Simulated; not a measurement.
HCOOH on a (100) slab of ZnO (P6_3mc (No. 186)), 6 planes, outer planes ZnO (top) and ZnO (bottom), 1 a cell of 34.2 Å², relaxed and still whole (its atoms last):

```
CELL_PARAMETERS angstrom
6.50949 0.00000 0.00000
0.00000 5.25642 0.00000
0.00000 0.00000 26.82925
ATOMIC_POSITIONS crystal
Zn 0.50000 0.99838 0.29818
Zn 0.00000 0.99838 0.29818
O 0.50000 0.61952 0.29818
O 0.00000 0.61952 0.29818
Zn 0.75000 0.49838 0.33320
Zn 0.25000 0.49838 0.33320
O 0.75000 0.11952 0.33320
O 0.25000 0.11952 0.33320
Zn 0.75000 0.99838 0.40324
Zn 0.25000 0.99838 0.40324
O 0.75000 0.61952 0.40324
O 0.25000 0.61952 0.40324
Zn 0.99909 0.49539 0.43609
Zn 0.50091 0.49536 0.43609
O 0.00039 0.11754 0.43770
O 0.49965 0.11752 0.43770
Zn 0.00096 0.99694 0.51086
Zn 0.49949 0.99696 0.51084
O 0.99997 0.61839 0.50794
O 0.50023 0.61845 0.50792
Zn 0.25011 0.45887 0.52956
Zn 0.75007 0.47221 0.53556
O 0.25025 0.11164 0.54401
O 0.75024 0.11121 0.54187
O 0.74671 0.30008 0.68954
C 0.74841 0.32556 0.63986
O 0.74846 0.53376 0.61932
H 0.74550 0.47255 0.70353
H 0.74968 0.14414 0.61886
```

Level of theory: DFT PBE+D3(BJ), scalar-relativistic, plane waves, PAW. Settings: cutoff 420 eV, Γ-centred mesh 3×3×1 on the computed 29-atom cell, Gaussian smearing of 0.05 eV; no spin polarisation. The cell repeats along c with a dipole correction in the vacuum.

It binds with 0.66 eV a molecule against the clean slab and the free molecule (no zero-point or thermal terms); its shortest contact is H–O 2.07 Å. Take first-order desorption with no barrier to adsorption, no reaction on the face and an assumed prefactor of 10^13 s⁻¹.

(1) How long does a molecule stay at 573 K?

(2) Where does its peak lie in a desorption experiment heated at 1 K/s?

(3) Is this physisorption or chemisorption?

The clean reference is an ideal cut relaxed in this small cell. Real faces with dangling bonds reconstruct or are passivated, and a lower clean face would weaken the binding, shorten τ and lower T_p.

The molecule may also break up before it leaves, which wasn't tried.

## Answers

(1) τ = ν⁻¹·exp(E/k_BT) with k_BT = 0.0494 eV: E/k_BT = 13.4, so τ ≈ 6×10^-8 s. At about one hit a site a second (10⁻⁶ mbar) the coverage is near τ × 1 s⁻¹, so a layer needs roughly 2×10^1 mbar.

(2) The peak obeys E/(k_B·T_p²) = (ν/β)·exp(−E/k_BT_p). Solving gives T_p ≈ 240 K (E/k_BT_p = 31.9). An error of 0.1 eV in E moves it by about 36 K, and larger molecules have larger prefactors, which lowers it.

(3) The tightest contact, O–Zn 2.27 Å, is 1.21 times the sum of covalent radii, and deformation and lateral interaction add up to +0.03 eV; about 0.05 e cross the plane between them. It lies between the two: closer or more distorted than a van der Waals contact, longer than a covalent bond.

Wall time of the runs, where recorded: PBE+D3(BJ) cell relaxation (4 atoms), 8.5 s on 8 threads; PBE+D3(BJ) single point (3 runs, 5 to 29 atoms), 1.6 to 15 s each on 4 threads; PBE+D3(BJ) relaxation (4 runs, 5 to 29 atoms), 28 s to 12 min each on 4 threads. They ran on various AMD EPYC, Arm Neoverse and Intel Xeon processors. Launch command of the longest: `dft run input.yaml --threads 4 --pin off --max-ram 12288MiB --backend cpu --events-out ev --progress --plain --runs-dir out`. Each time covers all that its run computed. The hosts were shared, and the program was a development build.
